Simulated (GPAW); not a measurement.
ZnS (Wurtzite-2H):

```
Zn S
1.0
     3.81100    0.00000    0.00000
    -1.90550    3.30042    0.00000
     0.00000    0.00000    6.23400
Zn S
2 2
Direct
  0.66667 0.33333 0.50000
  0.33333 0.66667 0.00000
  0.66667 0.33333 0.88500
  0.33333 0.66667 0.38500
```

| Item | Value |
| --- | --- |
| Program | GPAW 26.7.0 |
| Task | relaxation of cell and atoms |
| Functional | PBEsol |
| Dispersion | D3 |
| Potentials or basis | PAW data sets generated in the run's folder for this functional |
| Cutoff | 600 eV |
| Basis | pw |
| k mesh | 6 × 6 × 3 |
| Occupations | fermi-dirac, width 0.05 eV |
| Spin | no spin polarisation |

At the start: pressure -3.5 GPa; volume 19.60 Å³/atom.

Task: Where does the relaxation end?

Result: Over 11 steps the energy falls by 15.0 meV/atom and the volume is 18.72 Å³/atom (-4.5 %); space group P6_3mc (No. 186, to 0.05 Å).

The path:
```
step  energy change (eV)  largest force (eV/Å)  pressure (GPa)  volume (Å³)
   1              0.0000                0.2995           -3.46        78.41
   2             -0.0126                0.2639           -3.18        78.06
   3             -0.0525                0.2075           -0.03        74.94
   4             -0.0573                0.0415           -0.81        75.60
   5             -0.0581                0.0426           -0.63        75.43
   6             -0.0596                0.0045            0.07        74.82
   7             -0.0597                0.0092            0.08        74.81
   8             -0.0598                0.0184            0.06        74.83
   9             -0.0599                0.0243            0.03        74.85
  10             -0.0600                0.0239            0.00        74.87
  11             -0.0601                0.0132           -0.02        74.88
```

Final structure:
```
Zn S
1.0
     3.75014    0.00000    0.00000
    -1.87507    3.24772    0.00000
     0.00000    0.00000    6.14791
Zn S
2 2
Direct
  0.66667 0.33333 0.50514
  0.33333 0.66667 0.00514
  0.66667 0.33333 0.87986
  0.33333 0.66667 0.37986
```

Caveat: the real-space grid changes only in steps as the cell moves.

Timing: the PBEsol+D3 cell relaxation behind this (4 atoms in its input) needed 9.5 min on one thread of Intel Xeon at 2.5 GHz (Skylake/Cascade Lake). The host was shared with other jobs.
